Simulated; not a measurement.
Input and command of a plane-wave DFT calculation:

```yaml
crystal:
  lattice:
    - [4.3139984447, 0.0, 0.0]
    - [-2.1569992223, 3.736032245, 0.0]
    - [0.0, 0.0, 5.512]
  atoms:
    - { symbol: Sn, position: [0.3333333333, 0.6666666667, 0.25] }
    - { symbol: Sn, position: [0.6666666667, 0.3333333333, 0.75] }
    - { symbol: Au, position: [0.0, 0.0, 0.0] }
    - { symbol: Au, position: [0.0, 0.0, 0.5] }
basis:
  ecutwfc: 420
kpoints:
  mp_grid: { grid: [6, 6, 4] }
hamiltonian:
  xc: pbesol
scf:
  occupations: { method: gaussian, width: 0.1 }
output:
  forces: true
  stress: true
  eigenvalues: true
```

```bash
dft run input.yaml --threads 1 --pin off --max-ram 2560MiB --backend cpu --events-out ev --progress --plain --runs-dir out
```

Processor: Intel(R) Xeon(R) Processor @ 2.50GHz (Skylake/Cascade Lake), 1 thread, on a host shared with other jobs.

Question: Estimate time, memory and problem size.

Answer: About 7 s on 1 thread of Intel(R) Xeon(R) Processor @ 2.50GHz (Skylake/Cascade Lake), on a shared host, peak memory 0.4 GiB. It solves 40 bands at 21 k points (the mesh reduced by symmetry) with about 1753 plane waves, in 6 SCF iterations.
